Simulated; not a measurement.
**YbSe (Fm-3m): equation of state**

One table from this session's results is given with a row withheld; the runs are named, their logs left out.

Method: DFT PBE, scalar-relativistic, plane waves, PAW.

## The structure to begin with

It takes space group Fm-3m (No. 225, cubic). The conventional cell has a = 5.859 Å, b = 5.859 Å, c = 5.859 Å, α = 90.00°, β = 90.00°, γ = 90.00°. Yb (site symmetry m-3m) is surrounded by 6 Se at 2.93 Å. Se (site symmetry m-3m) is surrounded by 6 Yb at 2.93 Å.

Structure file:

```xyz
2
Lattice="0.0000 2.9296 2.9296 2.9296 0.0000 2.9296 2.9296 2.9296 0.0000" Properties=species:S:1:pos:R:3 pbc="T T T"
Yb    0.0000    0.0000    0.0000
Se    2.9296    2.9296    2.9296
```

An earlier run at PBE left this cell at 25.143 Å³/atom and -0.07 GPa (10×10×10 mesh).

Volume factors to run: 0.980, 1.020, 0.960, 1.040.

Set-up of the first run:

The input, input.yaml:

```yaml
crystal:
  lattice:
    - [0.0, 2.9099212136, 2.9099212136]
    - [2.9099212136, 0.0, 2.9099212136]
    - [2.9099212136, 2.9099212136, 0.0]
  atoms:
    - { symbol: Yb, position: [0.0, 0.0, 0.0] }
    - { symbol: Se, position: [0.5, 0.5, 0.5] }
basis:
  ecutwfc: 420
  ecutrho_ratio: 4
kpoints:
  mp_grid: { grid: [10, 10, 10] }
hamiltonian:
  xc: pbe
scf:
  occupations: { method: gaussian, width: 0.05 }
output:
  forces: true
  stress: true
  eigenvalues: true
```

On the command line:

```sh
> dft run input.yaml --threads 1 --pin off --max-ram 2560MiB --backend cpu --events-out ev --progress --plain --runs-dir out
```

Among the steps run: At 0.980 of the relaxed volume; Scaling the volume by 1.020; At 0.960 of the relaxed volume; Volume × 1.040.

One table of the session follows, with a row left open; its other results are not shown here.

It belongs to the step «The fit». 

| volume (Å³/atom) | energy (meV/atom) | pressure (GPa) |
| --- | --- | --- |
| 24.137 | 6.33 | 2.16 |
| 24.640 | ? | ? |
| 25.143 | 0.00 | -0.07 |
| 25.646 | 1.72 | -1.01 |
| 26.149 | 6.26 | -1.86 |

Estimate the missing values for volume (Å³/atom) = 24.640.

Worked estimate for «energy (meV/atom)». A straight line through the neighbours (24.137, 6.33) and (25.143, 0.00) gives 6.33 + (0.00 − 6.33) × (24.640 − 24.137) / (25.143 − 24.137) = 3.17; a parabola fitted to 3 rows on both sides gives 1.54.

The run gave: energy (meV/atom): 1.42; pressure (GPa): 0.99. In «energy (meV/atom)» the line misses by +1.75 and the parabola by +0.12.

Run times: 5 of the runs behind this (PBE single point; inputs of 2 atoms) took 2.2 to 16 s of wall time each (median 2.9 s), on one thread of Intel Xeon Platinum 8488C (Sapphire Rapids). The hosts were shared with other jobs. The program was a development build.
